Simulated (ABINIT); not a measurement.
The system is CsBr.

```
CELL_PARAMETERS angstrom
0.00000 3.66104 3.66104
3.66104 0.00000 3.66104
3.66104 3.66104 0.00000
ATOMIC_POSITIONS crystal
Cs 0.00000 0.00000 0.00000
Br 0.50000 0.50000 0.50000
```

The cell comes from a database or a generator and needn't be the stable form of this composition.

```yaml
Program: ABINIT 10.8.3 (patched build)
Task: single point
Functional: PBE
Potentials_or_basis: JTH PAW PBE v2.0
Cutoff: 544 eV
k_mesh: 6 × 6 × 6
Occupations: fermi-dirac, width 0.05 eV
Spin: no spin polarisation
```

On this cell: pressure 0.2 GPa; largest force zero by symmetry; band gap on the k mesh 4.32 eV, direct.

The same run follows on a disturbed copy (atoms moved at random, drawn with an rms of 0.05 Å):

```
CELL_PARAMETERS angstrom
0.00000 3.66104 3.66104
3.66104 0.00000 3.66104
3.66104 3.66104 0.00000
ATOMIC_POSITIONS crystal
Cs 0.99649 0.00146 0.00411
Br 0.50050 0.49809 0.49898
```

Problem. What does the disturbed cell give?

Solution. The energy moves by +0.2 meV/atom; pressure 0.2 GPa; largest force 0.025 eV/Å; band gap on the k mesh 4.32 eV, direct.

Forces in eV/Å, atoms in the order of the input:
```
Cs  -0.025 -0.003  0.002
Br   0.025  0.003 -0.002
```

Caveats: spin-orbit coupling is left out, which moves the levels of the heavy elements.

Of two timed runs behind this (PBE single point; inputs of 2 atoms), the shorter took 22 s of wall time and the longer 2.3 min, on one thread of Intel Xeon Platinum 8259CL (Skylake/Cascade Lake). Launch command: `abinit run.abi > log 2>&1`. The hosts were shared with other jobs, which can slow a run.
